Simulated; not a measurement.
## Sensitivity of the gradients in Al2S3O12 to the input

This input was run with an electronic-structure code:

```yaml
crystal:
  lattice:
    - [4.016, 2.3186386811, 7.12]
    - [-4.016, 2.3186386811, 7.12]
    - [0.0, -4.6372773621, 7.12]
  atoms:
    - { symbol: Al, position: [0.1427321285, 0.1427321285, 0.1427321285] }
    - { symbol: Al, position: [0.8572678715, 0.8572678715, 0.8572678715] }
    - { symbol: Al, position: [0.3518252315, 0.3518252315, 0.3518252315] }
    - { symbol: Al, position: [0.6481747685, 0.6481747685, 0.6481747685] }
    - { symbol: S, position: [0.5403067869, 0.2486106286, 0.9628234189] }
    - { symbol: S, position: [0.9628234189, 0.5403067869, 0.2486106286] }
    - { symbol: S, position: [0.2486106286, 0.9628234189, 0.5403067869] }
    - { symbol: S, position: [0.4596932131, 0.7513893714, 0.0371765811] }
    - { symbol: S, position: [0.0371765811, 0.4596932131, 0.7513893714] }
    - { symbol: S, position: [0.7513893714, 0.0371765811, 0.4596932131] }
    - { symbol: O, position: [0.3823263497, 0.1994645508, -0.0083771258] }
    - { symbol: O, position: [-0.0083771258, 0.3823263497, 0.1994645508] }
    - { symbol: O, position: [0.1994645508, -0.0083771258, 0.3823263497] }
    - { symbol: O, position: [0.6176736503, 0.8005354492, 1.0083771258] }
    - { symbol: O, position: [1.0083771258, 0.6176736503, 0.8005354492] }
    - { symbol: O, position: [0.8005354492, 1.0083771258, 0.6176736503] }
    - { symbol: O, position: [0.7426458629, 0.1100269347, 0.8805077231] }
    - { symbol: O, position: [0.8805077231, 0.7426458629, 0.1100269347] }
    - { symbol: O, position: [0.1100269347, 0.8805077231, 0.7426458629] }
    - { symbol: O, position: [0.2573541371, 0.8899730653, 0.1194922769] }
    - { symbol: O, position: [0.1194922769, 0.2573541371, 0.8899730653] }
    - { symbol: O, position: [0.8899730653, 0.1194922769, 0.2573541371] }
    - { symbol: O, position: [0.5163734721, 0.4588522254, 0.8170979816] }
    - { symbol: O, position: [0.8170979816, 0.5163734721, 0.4588522254] }
    - { symbol: O, position: [0.4588522254, 0.8170979816, 0.5163734721] }
    - { symbol: O, position: [0.4836265279, 0.5411477746, 0.1829020184] }
    - { symbol: O, position: [0.1829020184, 0.4836265279, 0.5411477746] }
    - { symbol: O, position: [0.5411477746, 0.1829020184, 0.4836265279] }
    - { symbol: O, position: [0.5224314091, 0.2240095719, 0.1586699552] }
    - { symbol: O, position: [0.1586699552, 0.5224314091, 0.2240095719] }
    - { symbol: O, position: [0.2240095719, 0.1586699552, 0.5224314091] }
    - { symbol: O, position: [0.4775685909, 0.7759904281, 0.8413300448] }
    - { symbol: O, position: [0.8413300448, 0.4775685909, 0.7759904281] }
    - { symbol: O, position: [0.7759904281, 0.8413300448, 0.4775685909] }
kpoints:
  mp_grid: { grid: [3, 3, 3] }
scf:
  occupations: { method: fermi_dirac, width: 0.02 }
  max_iter: 100
hamiltonian:
  xc: pbe
  pseudopotentials: { kind: paw }
output:
  forces: true
  stress: true
  populations: true
  efg:
    quadrupole_moments_barn: { Al: 0.1466, S: -0.0694, O: -0.02558 }
    contact_densities: true
basis:
  ecutrho_ratio: 1
```

```sh
dft run input.yaml --threads 1 --pin off --max-ram 3072MiB --backend cpu --events-out ev --progress --plain --runs-dir out
```

It converged. Of its output the block on the nuclei alone is shown, without the SCF iterations, energies, forces and stress (one atom of each set):

```
--- PAW observables at the nuclei: V_zz in 10²¹ V/m², potentials from the cell's mean, atoms counted from 1 ---
  atom   1  Al V_zz =    -0.208208   η = 0.0000   by run symmetry: allowed   C_q = -0.7380 MHz
            electrostatic potential = -1224.663597 V   contact ρ = 10076.578389 e/Å³
  atom   3  Al V_zz =    +0.102197   η = 0.0000   by run symmetry: allowed   C_q = +0.3623 MHz
            electrostatic potential = -1224.706988 V   contact ρ = 10076.743588 e/Å³
  atom   5  S  V_zz =    +1.424122   η = 0.5207   by run symmetry: allowed   C_q = -2.3898 MHz
            electrostatic potential = -1623.589280 V   contact ρ = 19753.190889 e/Å³
  atom  11  O  V_zz =   +13.565495   η = 0.0876   by run symmetry: allowed   C_q = -8.3906 MHz
            electrostatic potential = -619.942324 V   contact ρ = 2154.367692 e/Å³
  atom  17  O  V_zz =   +13.006940   η = 0.2397   by run symmetry: allowed   C_q = -8.0451 MHz
            electrostatic potential = -620.075973 V   contact ρ = 2155.097017 e/Å³
  atom  23  O  V_zz =   +13.404447   η = 0.1281   by run symmetry: allowed   C_q = -8.2909 MHz
            electrostatic potential = -619.952890 V   contact ρ = 2154.762646 e/Å³
  atom  29  O  V_zz =   +13.112819   η = 0.1151   by run symmetry: allowed   C_q = -8.1106 MHz
            electrostatic potential = -619.952644 V   contact ρ = 2155.063566 e/Å³
```

Task: Can these gradients be trusted, and how do they compare with a run on standard settings?

Result: No. Against the standard input the change is `basis.ecutrho_ratio`: not typed → 1; `scf.max_iter`: not typed → 100. A site carries the number of its first atom; V_zz in 10²¹ V/m².

| site | V_zz standard | η standard | V_zz here | η here |
| --- | --- | --- | --- | --- |
| Al1 | -0.16 | 0.00 | -0.21 | 0.00 |
| Al3 | 0.090 | 0.00 | 0.10 | 0.00 |
| S | 1.49 | 0.53 | 1.42 | 0.52 |
| O11 | 15.16 | 0.09 | 13.57 | 0.09 |
| O17 | 14.68 | 0.24 | 13.01 | 0.24 |
| O23 | 15.05 | 0.12 | 13.40 | 0.13 |
| O29 | 14.79 | 0.11 | 13.11 | 0.12 |

The largest change of V_zz is on O29, from 14.79 to 13.11. In per cent, |V_zz| changes by -5 on S, -11 on O (all sites that start above 0.5). New warnings: cutoff below recommended. The changed input holds a density cutoff far too low, so its numbers aren't properties of the crystal.

Of two timed runs behind this (inputs of 34 atoms), the shorter took 66 s of wall time and the longer 2.7 min, on one thread of Arm Neoverse V1. The hosts were shared, so the times are rough. The program was a development build.
